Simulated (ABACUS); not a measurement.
## HgTe (Coloradoite): equation of state with PBE

HgTe (Coloradoite):

```
Hg Te
1.0
     0.00000    3.21450    3.21450
     3.21450    0.00000    3.21450
     3.21450    3.21450    0.00000
Hg Te
1 1
Direct
  0.00000 0.00000 0.00000
  0.75000 0.75000 0.75000
```

```json
{
  "Program": "ABACUS 3.10.1",
  "Task": "equation of state",
  "Functional": "PBE",
  "Potentials or basis": "PseudoDojo NC SR 0.4.1 PBE standard",
  "Cutoff": "1129 eV",
  "Density cutoff": "4517 eV",
  "Basis": "plane waves",
  "k mesh": "7 × 7 × 7",
  "Occupations": "fermi-dirac, width 0.05 eV",
  "Spin": "no spin polarisation",
  "Radial cutoff of the potentials (pseudo_rcut)": "10 bohr",
  "SCF threshold on the density": "1e-08",
  "Max SCF steps": "100",
  "Eigensolver": "dav",
  "Mixing": "broyden",
  "Mixing share": "0.7",
  "Symmetry key": "1",
  "Bands": "22"
}
```

```json
{
  "Equilibrium volume": "36.81 Å³/atom (rough: see the caveat)",
  "Bulk modulus": "34 GPa (rough)"
}
```

Energy against volume, from the lowest point:
```csv
volume (Å³/atom),energy (meV/atom)
31.223,119.55
31.887,86.80
32.551,59.95
33.215,38.38
33.880,21.53
34.544,8.88
35.208,0.00
```

All runs of the series together: 75 s on 4 threads of Intel(R) Xeon(R) Platinum 8488C (Sapphire Rapids), on a shared host.

Caveat: the minimum lies near or beyond the end of the volumes run. Spin-orbit coupling is left out, which matters for the levels of Hg, Te.
